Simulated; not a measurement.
Zn2SeS (P-4m2) from a database of computed structures (r2SCAN geometry), in the program:

```
CELL_PARAMETERS angstrom
3.90908 0.00000 0.00000
0.00000 3.90908 0.00000
0.00000 0.00000 5.52265
ATOMIC_POSITIONS crystal
Zn 0.50000 0.00000 0.76291
Zn 0.00000 0.50000 0.23709
Se 0.00000 0.00000 0.50000
S 0.50000 0.50000 0.00000
```

G0W0@r2SCAN with 317 empty bands, a screening cutoff of 140 eV and a 4×4×2 mesh (PAW, contour deformation) gives 2.965 eV over the mesh points, from an r2SCAN gap of 2.164 eV; it sums over 340 bands with 319 plane waves in the screening and a wave cutoff of 500 eV. G0W0 values are finite-basis, finite-mesh values. No spin polarisation and no zero-point or thermal motion.

Question: Estimate the gap with starting point PBE, with them a wave cutoff of 420 eV.

Answer: 2.667 eV (-0.298 eV), from a Kohn-Sham gap of 1.610 eV.

Question: Another run gave a Kohn-Sham gap of 2.164 eV and a G0W0 gap of 2.948 eV, summing over 340 bands with 319 plane waves in the screening and a wave cutoff of 500 eV. What was changed?

Answer: Frequency model Godby-Needs pole. Only the quasiparticle gap differs.

Question: Estimate the gap with starting point HSE06, with them a wave cutoff of 420 eV.

Answer: 3.268 eV (+0.303 eV), from a Kohn-Sham gap of 2.773 eV.

Question: Estimate the gap with empty bands 583, screening cutoff 210 eV.

Answer: 2.971 eV (+0.006 eV), from a Kohn-Sham gap of 2.164 eV.

The runs are scalar-relativistic, without spin-orbit coupling.

With a shallow d shell on the cation, G0W0 converges slowly in bands and cutoff, so these values are in doubt.

Time and hardware: 5 timed runs behind this (inputs of 4 atoms) took 2.5 to 9.9 min of wall time each (median 3 min), on 2 threads of Arm Neoverse V1. Launch command: `dft run input.yaml --threads 2 --pin off --max-ram 3686MiB --backend cpu --events-out ev --progress --plain --runs-dir out`. The hosts were shared, and the program was a development build.
